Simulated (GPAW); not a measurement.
Crystal: AlCu.

```
Cu Al
1.0
     2.99751    0.00000    0.00000
     0.00000    2.99751    0.00000
     0.00000    0.00000    2.99751
Cu Al
1 1
Cartesian
  1.4988 1.4988 1.4988
  0.0000 0.0000 0.0000
```

The cell comes from a database or a generator and needn't be the stable form of this composition.

| Quantity | Value |
| --- | --- |
| Program | GPAW 26.7.0 |
| Task | relaxation of cell and atoms |
| Functional | PBEsol |
| Potentials or basis | PAW data sets generated in the run's folder for this functional |
| Cutoff | 600 eV |
| Basis | pw |
| k mesh | 9 × 9 × 9 |
| Occupations | fermi-dirac, width 0.05 eV |
| Spin | no spin polarisation |

At the start: pressure -3.8 GPa; volume 13.47 Å³/atom.

Q: How do energy, volume and symmetry change on relaxing?

A: Over 3 steps the energy falls by 5.2 meV/atom and the volume is 13.01 Å³/atom (-3.4 %); space group Pm-3m (No. 221, to 0.05 Å).

Step by step:
```csv
step,energy change (eV),largest force (eV/Å),pressure (GPa),volume (Å³)
1,0.0000,0.0000,-3.83,26.93
2,-0.0039,0.0000,-3.09,26.75
3,-0.0105,0.0000,0.16,26.02
```

Final structure:
```
Cu Al
1.0
     2.96321    0.00000    0.00000
     0.00000    2.96321    0.00000
     0.00000    0.00000    2.96321
Cu Al
1 1
Direct
  0.50000 0.50000 0.50000
  0.00000 0.00000 0.00000
```

Caveat: with this Cu data set, volumes or pressures lay over 1.5 % or 2 GPa off other programs in two to four cells of ten; the real-space grid changes only in steps as the cell moves.

The PBEsol cell relaxation behind this (2 atoms in its input) needed 45 s on one thread of AMD EPYC 7R43 (Zen 3). The host was shared, so the time is rough.
